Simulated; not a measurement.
LaBi2O4Cl (P4/mmm) from a database structure, relaxed with r2SCAN+rVV10. La is surrounded by 8 O at 2.49 Å; Bi is surrounded by 4 O at 2.24 Å and 4 Cl at 3.39 Å; Cl is surrounded by 8 Bi at 3.39 Å and 8 O at 3.59 Å; O is surrounded by 2 Bi at 2.24 Å and 2 La at 2.49 Å and 2 Cl at 3.59 Å.

Space group P4/mmm (No. 123). a = 3.939 Å, b = 3.939 Å, c = 9.047 Å, α = 90.00°, β = 90.00°, γ = 90.00°

| atom | site | symmetry | x | y | z |
| --- | --- | --- | --- | --- | --- |
| La | 1a | 4/mmm | 0.0000 | 0.0000 | 0.0000 |
| Bi | 2h | 4mm | 0.5000 | 0.5000 | 0.2859 |
| Cl | 1b | 4/mmm | 0.0000 | 0.0000 | 0.5000 |
| O | 4i | 2mm. | 0.0000 | 0.5000 | 0.1678 |

The questions ask for values computed with a PAW code on this geometry. Calculated for a static, non-magnetic cell.

(1) What gap does r2SCAN give, and where are the band edges?

(2) How does the gap change from r2SCAN to LDA (6×6×4)?

(3) What does PBE+SOC give for the gap (6×6×4 mesh)?

(4) How does the gap change from r2SCAN to HSE06 (4×4×2)?

(5) What does DDH-PBE0 give for the gap (4×4×2 mesh)?

(6) Order these levels by the gap that they give, smallest first.
A. r2SCAN
B. DDH-PBE0
C. LDA
D. HSE06
E. PBE0
F. PBE
G. Hartree-Fock

(7) How strongly does the crystal screen a field with clamped ions (r2SCAN)?

(8) Going by these computed values, what does each step up buy?

## Answers

(1) r2SCAN gives an indirect gap of 1.66 eV, from R to Γ; the least direct gap is 2.04 eV at Γ.

(2) With LDA the valence top lies at R and the conduction bottom at Γ, 1.13 eV higher; the smallest vertical gap, at Γ, is 1.53 eV. The gap differs by -0.53 eV from r2SCAN's.

(3) With PBE+SOC the valence top lies at R and the conduction bottom at Γ, 1.12 eV higher; the smallest vertical gap, at Γ, is 1.51 eV. Spin-orbit coupling itself accounts for -0.15 eV. The gap differs by -0.54 eV from r2SCAN's.

(4) With HSE06 the valence top lies at R and the conduction bottom at Γ, 2.17 eV higher; the smallest vertical gap, at Γ, is 2.70 eV. The gap differs by +0.51 eV from r2SCAN's.

(5) The DDH-PBE0 gap is indirect, 2.36 eV (R to Γ), below the direct gap of 2.86 eV at Γ. The share of exact exchange is 0.176. The gap differs by +0.70 eV from r2SCAN's.

(6) C (1.13 eV), F (1.27 eV), A (1.66 eV), D (2.17 eV), B (2.36 eV), E (2.84 eV), G (8.42 eV).

(7) The clamped-ion dielectric constant comes out as 5.50 along x and y, 4.73 along z. Born charges, averaged over directions: La +4.29, Bi +4.33, Cl -1.86, O -2.77 e.

(8) r2SCAN covers 43 % of the step from PBE to HSE06, while HSE06 needs about 10 times r2SCAN's cost (on a coarser mesh). For gaps to 0.1 eV, spin-orbit coupling (up to 0.15 eV here) has to be included. All these functionals give a gap of the same kind, indirect.

Only the levels marked +SOC include spin-orbit coupling.

The meshes of the hybrids are coarse, so their gaps aren't converged to the digits shown.

Cost: 12 timed runs behind this (inputs of 8 atoms) took 2.2 to 58 s of wall time each (median 26 s), on 4 threads of Intel Xeon 6975P-C (Granite Rapids). Among them: LDA single point, 2.2 s; PBE band structure, 3.3 s; r2SCAN single point, 3.9 s; r2SCAN+rVV10 relaxation, 30 s; HSE06 single point, 42 s; PBE0 single point, 45 s. Launch command: `dft run input.yaml --threads 4 --pin off --max-ram 7372MiB --backend cpu --events-out ev --progress --plain --runs-dir out`. Each time covers all that its run computed. The hosts were shared, so the times are rough. The program was a development build.
